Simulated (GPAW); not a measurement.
Wanted: an ASE script for a GPAW 26.7.0 run.

- Task: band structure
- Functional: LDA
- Potentials or basis: the program's PAW data sets (release 1.2.1) made for this functional
- Cutoff: 800 eV
- Basis: pw
- k mesh: 8 × 8 × 4
- Occupations: fermi-dirac, width 0.05 eV
- Spin: no spin polarisation
- Maxiter: 150
- Band path: GMKGALHA,LM,KH
- Band points: 100

The system is MgZnO2.

```
CELL_PARAMETERS angstrom
3.30570 0.00000 0.00000
-1.65285 2.86282 0.00000
0.00000 0.00000 5.20910
ATOMIC_POSITIONS crystal
Zn 0.66667 0.33333 0.00318
Mg 0.33333 0.66667 0.49674
O 0.66667 0.33333 0.38934
O 0.33333 0.66667 0.88273
```

The cell comes from a database or a generator and needn't be the stable form of this composition.

One way to write it, as run:

run.py

```python
from ase import Atoms
from ase.dft.bandgap import bandgap
from ase.io import write
from ase.units import GPa
from gpaw import GPAW, PW

atoms = Atoms(['Zn', 'Mg', 'O', 'O'],
              cell=[[3.3057012125, 0.0, 0.0],
                    [-1.6528506062, 2.8628212273, 0.0],
                    [0.0, 0.0, 5.2091]],
              scaled_positions=[[0.6666666667, 0.3333333333, 0.003184],
                                [0.3333333333, 0.6666666667, 0.49674],
                                [0.6666666667, 0.3333333333, 0.389344],
                                [0.3333333333, 0.6666666667, 0.882732]],
              pbc=True)

calc = GPAW(mode=PW(800),
            xc='LDA',
            kpts={'size': (8, 8, 4), 'gamma': True},
            occupations={'name': 'fermi-dirac', 'width': 0.05},
            nbands=30,
            convergence={'density': 1e-05, 'energy': 1e-05},
            maxiter=150,
            txt='gpaw.txt')
atoms.calc = calc
energy = atoms.get_potential_energy()
forces = atoms.get_forces()
stress = atoms.get_stress()
calc.write('gs.gpw')
write('result.traj', atoms)
print(f'Energy: {energy:.6f} eV')
print('Forces (eV/A):')
print(forces.round(4))
print('Stress (GPa):', (stress / GPa).round(3))
print('Fermi level:', round(calc.get_fermi_level(), 4), 'eV')
print(f'Gap: {bandgap(calc)[0]:.4f} eV, direct: {bandgap(calc, direct=True)[0]:.4f} eV')

path = atoms.cell.bandpath('GMKGALHA,LM,KH', npoints=100, eps=1e-4)
bs_calc = calc.fixed_density(kpts=path, symmetry='off', nbands=44,
                             convergence={'bands': 'CBM+6.0', 'eigenstates': 1e-6}, txt='bands.txt')
bs = bs_calc.band_structure()
bs.write('bs.json')
print(f'Gap on the path: {bandgap(bs_calc)[0]:.4f} eV')
```

Potentials or basis: the program's PAW data sets (release 1.2.1) made for this functional, pw.

Command:

```bash
$ OMP_NUM_THREADS=1 python run.py
```

Results of the run:

| Item | Value |
| --- | --- |
| Pressure | -10.2 GPa |
| Largest force | 0.301 eV/Å |
| Band gap on the k mesh | 1.64 eV, direct |
| Band gap along the path | 1.64 eV, direct |

Run time: 2.8 min on 1 thread of AMD EPYC 7R43 64-Core Processor (Zen 3), with other jobs on the host, peak memory 0.51 GiB.
